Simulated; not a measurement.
Density of states of Y2AlSi2 (Immm, a = 4.047 Å, b = 5.664 Å, c = 8.656 Å, α = 90.00°, β = 90.00°, γ = 90.00°), in states per eV and primitive cell, averaged over bins of 0.3 eV. Method: DFT PBEsol, scalar-relativistic, plane waves, PAW.

Plane waves to 420 eV, a k mesh through Γ of 10×10×10 on the computed 5-atom cell and Gaussian smearing (0.10 eV); no spin polarisation.

The cell is relaxed at this level. The states (both spins) are summed by tetrahedra on a 15×15×15 mesh at the self-consistent density. Energies are bin centres; the table starts no lower than −8 eV and ends at 6 eV, or lower where the solved bands end.

It is a metal at this level.

| E − E_F (eV) | total | Y 4d | Si 3p | Al 3p | Si 3s |
| --- | --- | --- | --- | --- | --- |
| -7.90 | 0.69 | 0.10 | 0.15 | 0.08 | 0.25 |
| -7.60 | 0.88 | 0.13 | 0.18 | 0.13 | 0.33 |
| -7.30 | 0.83 | 0.13 | 0.18 | 0.11 | 0.31 |
| -7.00 | 0.74 | 0.13 | 0.16 | 0.09 | 0.29 |
| -6.70 | 0.73 | 0.14 | 0.16 | 0.08 | 0.28 |
| -6.40 | 0.82 | 0.17 | 0.17 | 0.09 | 0.31 |
| -6.10 | 0.84 | 0.14 | 0.24 | 0.06 | 0.21 |
| -5.80 | 1.03 | 0.16 | 0.35 | 0.04 | 0.17 |
| -5.50 | 1.37 | 0.25 | 0.41 | 0.07 | 0.33 |
| -5.20 | 0.88 | 0.15 | 0.34 | 0.07 | 0.11 |
| -4.90 | 0.74 | 0.13 | 0.29 | 0.07 | 0.09 |
| -4.60 | 0.78 | 0.13 | 0.31 | 0.10 | 0.08 |
| -4.30 | 1.16 | 0.17 | 0.52 | 0.18 | 0.08 |
| -4.00 | 1.61 | 0.23 | 0.77 | 0.28 | 0.09 |
| -3.70 | 2.04 | 0.32 | 0.98 | 0.36 | 0.10 |
| -3.40 | 2.22 | 0.39 | 1.06 | 0.38 | 0.09 |
| -3.10 | 1.88 | 0.37 | 0.90 | 0.31 | 0.08 |
| -2.80 | 2.22 | 0.46 | 1.10 | 0.37 | 0.08 |
| -2.50 | 2.78 | 0.60 | 1.45 | 0.39 | 0.09 |
| -2.20 | 3.03 | 0.65 | 1.70 | 0.36 | 0.09 |
| -1.90 | 2.67 | 0.63 | 1.41 | 0.38 | 0.08 |
| -1.60 | 2.30 | 0.75 | 1.00 | 0.35 | 0.05 |
| -1.30 | 4.79 | 1.74 | 2.00 | 0.68 | 0.10 |
| -1.00 | 3.12 | 1.36 | 1.08 | 0.44 | 0.06 |
| -0.70 | 2.98 | 1.48 | 0.75 | 0.45 | 0.03 |
| -0.40 | 3.32 | 1.98 | 0.68 | 0.27 | 0.05 |
| -0.10 | 3.03 | 1.96 | 0.50 | 0.20 | 0.09 |
| 0.20 | 1.43 | 0.88 | 0.25 | 0.08 | 0.07 |
| 0.50 | 1.08 | 0.69 | 0.18 | 0.07 | 0.04 |
| 0.80 | 1.16 | 0.74 | 0.17 | 0.09 | 0.04 |
| 1.10 | 1.92 | 1.20 | 0.28 | 0.13 | 0.07 |
| 1.40 | 2.87 | 1.79 | 0.40 | 0.17 | 0.10 |
| 1.70 | 3.36 | 2.06 | 0.43 | 0.18 | 0.10 |
| 2.00 | 3.19 | 1.95 | 0.37 | 0.16 | 0.12 |
| 2.30 | 2.66 | 1.61 | 0.29 | 0.15 | 0.09 |
| 2.60 | 3.44 | 1.86 | 0.38 | 0.23 | 0.20 |
| 2.90 | 3.69 | 2.01 | 0.39 | 0.26 | 0.25 |
| 3.20 | 4.13 | 2.37 | 0.40 | 0.27 | 0.27 |
| 3.50 | 4.39 | 2.60 | 0.39 | 0.25 | 0.33 |
| 3.80 | 3.93 | 2.33 | 0.39 | 0.25 | 0.28 |
| 4.10 | 4.90 | 3.13 | 0.43 | 0.28 | 0.27 |
| 4.40 | 5.11 | 3.23 | 0.46 | 0.31 | 0.24 |
| 4.70 | 4.10 | 2.17 | 0.46 | 0.31 | 0.26 |
| 5.00 | 3.96 | 1.99 | 0.53 | 0.31 | 0.24 |

The columns after the total are the main Löwdin projections on the occupied valence shells of the potentials; 4 others are left out. The rest of the total lies in those, in shells that are empty in the free atom, which aren't projected, and between the atoms.

Time and hardware: 4 timed runs behind this took 0.42 s to 2.3 min of wall time each, on 1 to 4 threads of Arm Neoverse V1 (where recorded). For example: PBEsol single point, 2.3 min on one thread. Launch command of the longest: `dft run input.yaml --threads 1 --pin off --max-ram 2560MiB --backend cpu --events-out ev --progress --plain --runs-dir out`. Some hosts were shared, and the program was a development build.
